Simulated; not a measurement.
**Candidates for a gate dielectric**

Plane-wave DFT, PBEsol, scalar-relativistic PAW potentials, cutoff 420 eV, no spin-orbit coupling; no spin polarisation. Relaxed crystals; ε∞, Born charges and zone-centre modes by linear response, the static permittivity ε0 as ε∞ plus the sum over polar modes (harmonic, 0 K, means of the diagonal; stability checked at Γ only), gaps on the k mesh. A strong mode gives over 5 % of ε0 − ε∞.

| crystal | k mesh | gap (eV) | ε∞ | largest Born charge (e) | lowest strong polar mode (cm⁻¹) | ε0 |
| --- | --- | --- | --- | --- | --- | --- |
| BN (F-43m) | 12×12×12 | 4.30 | 4.63 | 1.90 | 1047 | 6.9 |
| HfO₂ (P2_1/c) | 6×6×6 | 3.97 | 4.95 | 5.15 | 227 | 18.2 |
| MgO (Fm-3m) | 10×10×10 | 4.62 | 3.25 | 1.98 | 388 | 10.4 |
| Si₃N₄ (P6_3/m) | 6×6×8 | 4.20 | 4.32 | 3.37 | 348 | 8.3 |
| BPO₄ (I-4) | 8×8×8 | 7.33 | 2.65 | 3.74 | 512 | 4.9 |
| YOF (R-3m) | 6×6×6 | 4.96 | 3.48 | 3.69 | 227 | 13.0 |

The lattice part ε0 − ε∞ is a sum over polar modes of terms that go as (mode charge)²/(Mω² V), with M the moving mass and V the cell volume. Mω² is the mode's spring constant, so weak springs, large Born charges and dense packing raise it. It is largest in HfO₂ (P2_1/c) (13.2), which also has the lowest strong polar mode.

Task: How thick may each film be at an equivalent oxide thickness of 1 nm, and which holds back direct tunnelling best?

Result: A film of permittivity κ = ε0 and thickness t has the capacitance of SiO₂ (κ = 3.9) of thickness t × 3.9/κ, so t = κ/3.9 nm: BN (F-43m) 1.8 nm, HfO₂ (P2_1/c) 4.7 nm, MgO (Fm-3m) 2.7 nm, Si₃N₄ (P6_3/m) 2.1 nm, BPO₄ (I-4) 1.3 nm, YOF (R-3m) 3.3 nm. The tunnelling current falls as exp(−2t√(2m*Φ)/ħ), so at fixed capacitance the exponent goes as κ√(m*Φ). Band offsets and tunnelling masses weren't computed; with a barrier in proportion to the gap and equal masses the measure is κ√E_g: HfO₂ (P2_1/c) 36, YOF (R-3m) 29, MgO (Fm-3m) 22, Si₃N₄ (P6_3/m) 17, BN (F-43m) 14, BPO₄ (I-4) 13. By it HfO₂ (P2_1/c) leads, with the highest κ too. A real choice also needs offsets of over 1 eV to both bands of the channel, stability against it, and few traps; Kohn–Sham gaps are too small and ε∞ somewhat too large, and films are often amorphous or of another phase.

Cost: about 130 core-minutes for the runs cited, on Arm Neoverse V1, Arm Neoverse V2 (shared hosts).